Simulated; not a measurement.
The cell is COD entry 1523313, as deposited and not checked against the literature; nothing was relaxed.

An input for SrHg and the output that it gave: DFT, PBE, all-electron LAPW, scalar-relativistic.

```yaml
crystal:
  lattice:
    - [3.955, 0.0, 0.0]
    - [0.0, 3.955, 0.0]
    - [0.0, 0.0, 3.955]
  atoms:
    - { symbol: Sr, position: [0.5, 0.5, 0.5] }
    - { symbol: Hg, position: [0.0, 0.0, 0.0] }
kpoints:
  mp_grid: { grid: [8, 8, 8] }
  band_path:
    path:
      - [0.0, 0.0, 0.0]
      - [0.0, 0.5, 0.0]
      - [0.5, 0.5, 0.0]
      - [0.0, 0.0, 0.0]
      - [0.5, 0.5, 0.5]
      - [0.0, 0.5, 0.0]
      - [0.5, 0.5, 0.5]
      - [0.5, 0.5, 0.0]
    npoints: 8
scf:
  occupations: { method: fermi_dirac, width: 0.08 }
hamiltonian:
  xc: pbe
  pseudopotentials: { kind: all_electron, lapw: { basis_error: 0.001 } }
output:
  forces: true
  stress: true
  eigenvalues: true
  fatbands: true
  populations: true
  dos: { projected: true, de: 0.2, e_range: [-14, 8] }
```

Output:

```
Sr: projections on atomic orbitals take those of the free atom 1s2 2s2 2p6 3s2 3p6 3d10 4s2 4p6 5s2, of charge +0.00 (hamiltonian.pseudopotentials.projection_atoms)
Hg: projections on atomic orbitals take those of the free atom 1s2 2s2 2p6 3s2 3p6 3d10 4s2 4p6 4d10 4f14 5s2 5p6 5d10 6s2, of charge +0.00 (hamiltonian.pseudopotentials.projection_atoms)
LAPW: plane waves up to 6.149 Å⁻¹, error target 1.0e-3 eV per atom; small_component_spin mean_spin; Sr in spheres of 1.611 Å, 26 of its electrons in bands, Dirac shells []; Hg in spheres of 1.814 Å, 34 of its electrons in bands, Dirac shells []
Engine: dft
Pseudopotentials: kind: all_electron
Pseudopotential: Sr, LAPW, valence charge 26, Koelling and Harmon's equation, gaussian nucleus
Pseudopotential: Hg, LAPW, valence charge 34, Koelling and Harmon's equation, gaussian nucleus
Functional definition: PBE
  parameter kappa = 0.804
  parameter beta = 0.06672455060314922
  exchange = pbe_x(kappa = kappa, mu = beta*pi^2/3)
  correlation = pbe_c(beta = beta)
Crystal: 2 atoms, lattice volume = 61.864 Å³
Basis set: ecut = 144.06198107823175 eV, 251 PW (Γ), exchange–correlation at level 2
Bands: 36, of which v1, the nominal top of the filled ones, is band 30 counted from 1 (29 counted from 0)
Symmetry: 48 space group operations
Space group: Pm-3m (ITA 221), of the structure as read, at distance tolerance 4.0e-5 Å
k-points: 35 of 512
Non-local potential: Sr, projectors of the file, none
Non-local potential: Hg, projectors of the file, none
Initial density: superposition of atomic densities (chi_scale 0.1, normalization cell, long waves kept (reshape's long-wave potential 0.00 eV rms))
Initial wavefunctions: plane waves of lowest kinetic energy (no species holds an atomic orbital)
Functional: x = pbe(κ = 0.804, μ = 0.2195149727645171), c = pbe(β = 0.06672455060314922)
iter 1 solved again at ethr=4.88e-5 eV; its pass at ethr=1.00e-1 eV (dr2=2.93e-2 eV) is discarded
SCF iter   1: F=—  HF=-620350.243941 eV  |F-HF|=—  |Δ(HF+E_count)|=         —  Δρ=6.55e-3  dr2=2.92e-2  ethr=4.88e-5  ⟨swp⟩=3.1  Hψ=7953  notcnv=0
preconditioner: auto → Kerker (q_TF=auto, 2.714 Å⁻¹)  [metal: Δε(μ)=0.091 eV  Ē_g=12.608 eV  σ=0.080 eV  W_gap=0.27  n_scr=18 (ndim 8)  ℏωp=21.1 eV  f_vac=0.000  D(μ)=1.59/eV (n_scr^D=6)]
SCF iter   2: F=—  HF=-620350.058686 eV  |F-HF|=—  |Δ(HF+E_count)|=   1.85e-1  Δρ=3.51e-3  dr2=1.39e-2  ethr=4.87e-5  ⟨swp⟩=3.0  Hψ=4333  notcnv=0
SCF iter   3: F=—  HF=-620350.020883 eV  |F-HF|=—  |Δ(HF+E_count)|=   3.78e-2  Δρ=2.81e-3  dr2=6.82e-3  ethr=2.32e-5  ⟨swp⟩=2.0  Hψ=3903  notcnv=0
SCF iter   4: F=—  HF=-620350.024247 eV  |F-HF|=—  |Δ(HF+E_count)|=   3.36e-3  Δρ=1.94e-3  dr2=4.30e-3  ethr=1.14e-5  ⟨swp⟩=2.0  Hψ=3902  notcnv=0
SCF iter   5: F=—  HF=-620350.025564 eV  |F-HF|=—  |Δ(HF+E_count)|=   1.32e-3  Δρ=7.92e-4  dr2=1.03e-3  ethr=7.16e-6  ⟨swp⟩=2.5  Hψ=3895  notcnv=0
iter 6 solved again at ethr=1.26e-7 eV; its pass at ethr=1.71e-6 eV (dr2=7.54e-5 eV) is discarded
SCF iter   6: F=—  HF=-620350.025495 eV  |F-HF|=—  |Δ(HF+E_count)|=   6.90e-5  Δρ=2.02e-4  dr2=7.54e-5  ethr=1.26e-7  ⟨swp⟩=2.0  Hψ=6542  notcnv=0
SCF iter   7: F=—  HF=-620350.025471 eV  |F-HF|=—  |Δ(HF+E_count)|=   2.40e-5  Δρ=1.25e-4  dr2=2.37e-5  ethr=1.26e-7  ⟨swp⟩=2.0  Hψ=3902  notcnv=0
SCF iter   8: F=—  HF=-620350.025463 eV  |F-HF|=—  |Δ(HF+E_count)|=   7.46e-6  Δρ=6.08e-5  dr2=5.65e-6  ethr=3.94e-8  ⟨swp⟩=2.0  Hψ=3902  notcnv=0
SCF iter   9: F=—  HF=-620350.025460 eV  |F-HF|=—  |Δ(HF+E_count)|=   3.13e-6  Δρ=1.43e-5  dr2=2.49e-7  ethr=9.41e-9  ⟨swp⟩=2.7  Hψ=3937  notcnv=0
SCF iter  10: F=-620350.025460 eV  HF=-620350.025460 eV  |F-HF|=6.52e-9  |Δ(HF+E_count)|=   2.19e-7  Δρ=3.71e-6  dr2=7.76e-9  ethr=4.14e-10  ⟨swp⟩=2.9  Hψ=3951  notcnv=0
SCF 1 converged in 10 iterations: F = -620350.025460 eV  dr2 = 7.76e-9
NSCF: frozen V_eff on 57 k-points
SCF converged after 10 iterations
Free energy (F): -620350.025460 eV
Harris-Foulkes:  -620350.025460 eV  (|F-HF|=6.52e-9)
Internal energy: -620349.991637 eV  (E = F + TS)
E sigma→0 (E₀):  -620350.008548 eV
Entropy (-TS):   -0.033823 eV (-16.912 meV/atom)
Fermi energy:    12.554253 eV
--- Per-component energies (eV) ---
  E_band       = -4158.814325
  E_kinetic    = 699820.329823
  E_xc         = -12998.924245
  E_electrostatic = -1307171.397215  (all electrons and nuclei)
  E_smearing   = -0.033823  (= −TS)
  E_closure    = 0.000000  (closes the sum)
  E_atoms      = -620347.162939  (free atoms, spherical and without spin; not in F)
  Σ components = -620350.025460   (vs F -620350.025460, Δ=0.00e0)
  Basis errors (estimates in eV, not in F): energy 2.8e-4 per atom: plane waves 2.4e-4 (1.3e-4 summed), levels above the bands 4.0e-32, relativity 4.4e-8, radial functions 3.3e-5, core shells 1.2e-7; eigenvalues (radial functions only) 3.2e-6; not estimated: angular momenta, meshes, grids; target (lapw.basis_error) 1.0e-3; muffin-tin radii Sr 1.611 Å, Hg 1.814 Å
--- Forces (eV/Å), atoms counted from 1 ---
  atom   1  Sr     0.00000000     0.00000000    -0.00000000
  atom   2  Hg    -0.00000000    -0.00000000    -0.00000000
  max |Σ_I F_I| component: 9.20e-31 eV/Å
--- Stress (GPa, compression-positive) ---
        1.311239       0.000000       0.000000
        0.000000       1.311239      -0.000000
        0.000000      -0.000000       1.311239
  P = ⅓ Tr σ = 1.3112 GPa (13.112 kbar)
--- Band table (eV; the first three rows and the last of 35) ---
  k-point 0: bands = ["-238.2517", "-238.2517", "-238.2517", "-110.1957", "-110.1957", "-110.1936", "-110.1936", "-110.1936", "-102.7276", "-80.7338", "-80.7301", "-80.7301", "-80.7301", "-80.7271", "-80.7271", "-80.7271", "-51.1425", "-51.1425", "-51.1425", "-23.2542", "-5.1897", "-5.1897", "-5.1897", "5.1849", "5.1849", "5.5189", "5.5189", "5.5189", "5.7396", "14.1491", "14.1491", "16.6672", "16.6672", "16.6672", "17.9762", "17.9762"]
  k-point 1: bands = ["-238.2517", "-238.2517", "-238.2517", "-110.1957", "-110.1957", "-110.1936", "-110.1936", "-110.1936", "-102.7276", "-80.7338", "-80.7301", "-80.7301", "-80.7301", "-80.7271", "-80.7271", "-80.7271", "-51.1427", "-51.1425", "-51.1425", "-23.2521", "-5.2299", "-5.1870", "-5.1870", "5.1946", "5.2314", "5.5092", "5.5092", "5.5229", "5.9273", "13.7841", "14.1585", "16.1407", "16.1407", "16.1447", "17.9566", "18.6299"]
  k-point 2: bands = ["-238.2517", "-238.2517", "-238.2517", "-110.1957", "-110.1957", "-110.1936", "-110.1936", "-110.1936", "-102.7276", "-80.7338", "-80.7301", "-80.7301", "-80.7301", "-80.7271", "-80.7271", "-80.7271", "-51.1429", "-51.1425", "-51.1425", "-23.2470", "-5.3252", "-5.1807", "-5.1807", "5.2184", "5.3346", "5.4861", "5.4861", "5.5325", "6.4765", "12.4355", "14.1823", "15.4315", "15.4315", "16.4991", "17.9091", "19.7736"]
  k-point 34: bands = ["-238.2517", "-238.2517", "-238.2517", "-110.1957", "-110.1957", "-110.1936", "-110.1936", "-110.1936", "-102.7275", "-80.7339", "-80.7301", "-80.7301", "-80.7301", "-80.7271", "-80.7271", "-80.7271", "-51.1432", "-51.1432", "-51.1432", "-23.2131", "-5.3788", "-5.3788", "-5.3788", "5.3487", "5.3487", "5.3487", "5.7627", "5.7627", "10.0877", "11.6612", "11.6612", "11.6612", "17.8452", "17.8452", "17.8452", "19.2012"]
--- Löwdin populations: 2 sites ---
  site symbol       q [e]
     0     Sr     37.2143
     1     Hg     79.7101
  spilling = 0.009115 (of n_electrons = 118.000000)
```

The run behind this (2 atoms in its input) took 11 s of wall time on one thread (processor not recorded). The program was a development build.
